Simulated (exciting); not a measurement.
ScGa3: single point with PBEsol

Crystal: ScGa3.

```
Ga Sc
1.0
     4.09500    0.00000    0.00000
     0.00000    4.09500    0.00000
     0.00000    0.00000    4.09500
Ga Sc
3 1
Direct
  0.50000 0.50000 0.00000
  0.50000 0.00000 0.50000
  0.00000 0.50000 0.50000
  0.00000 0.00000 0.00000
```

```json
{
 "Program": "exciting sodium",
 "Task": "single point",
 "Functional": "PBEsol",
 "Potentials or basis": "all-electron LAPW+lo, shipped species files, valence relativity iora*",
 "rgkmax": "9",
 "k mesh": "7 × 7 × 7",
 "Occupations": "fermi-dirac, width 0.05 eV",
 "Spin": "no spin polarisation"
}
```

| Property | Result |
| --- | --- |
| Band gap on the k mesh | none (metal or under the smearing width) |
| All electrons inside the program's atomic spheres | Ga 28.80; Sc 18.51 (radii Ga 2.0, Sc 2.0 bohr) |

Levels at points of the mesh, in eV from the Fermi level:
| k point | band 21 | band 22 | band 23 | band 24 | band 25 | band 26 | band 27 | band 28 | band 29 | band 30 |
| --- | --- | --- | --- | --- | --- | --- | --- | --- | --- | --- |
| (0.00, 0.00, 0.00) | -3.13 | -3.13 | -1.91 | -1.91 | -1.91 | 1.76 | 1.76 | 1.76 | 3.07 | 3.53 |

It took 8.8 min on 1 thread of Arm Neoverse V1 (shared host), peak memory 0.21 GiB.

Caveat: the log's total energy holds no entropy term; the free energy is that total less TS from the occupations.
